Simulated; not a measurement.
The system is TiPd.

```
Pd Ti
1.0
     3.18000    0.00000    0.00000
     0.00000    3.18000    0.00000
     0.00000    0.00000    3.18000
Pd Ti
1 1
Direct
  0.00000 0.00000 0.00000
  0.50000 0.50000 0.50000
```

Base run:

```yaml
Program: an electronic-structure code
Functional: PBE
Potentials_or_basis: built-in PAW
Cutoff: "420 eV (not typed: the program's choice for these potentials)"
k_mesh: 8 × 8 × 8
Occupations: fermi-dirac, width 0.05 eV
Spin: no spin polarisation
```

Its results: band gap on the k mesh none (metal or under the smearing width); pressure -0.5 GPa.

**Question.** The run is repeated on the same cell with these changes: functional from PBE to LDA. What comes out?

**Answer.** Band gap on the k mesh none (metal or under the smearing width); pressure -11.5 GPa.

LDA binds more tightly than PBE, so the same cell stands under less pressure.

Caveats: the PAW data sets come from PBE, with cores solved anew for the run's functional, which leaves a small shift of forces and pressure (some runs).

Wall times with 2 atoms in the input: PBE band structure, 1.4 s; LDA band structure, 1.9 s. They ran on 2 threads of Intel Xeon Platinum 8259CL (Skylake/Cascade Lake). This isn't a like-for-like benchmark. The hosts were shared, and the program was a development build.
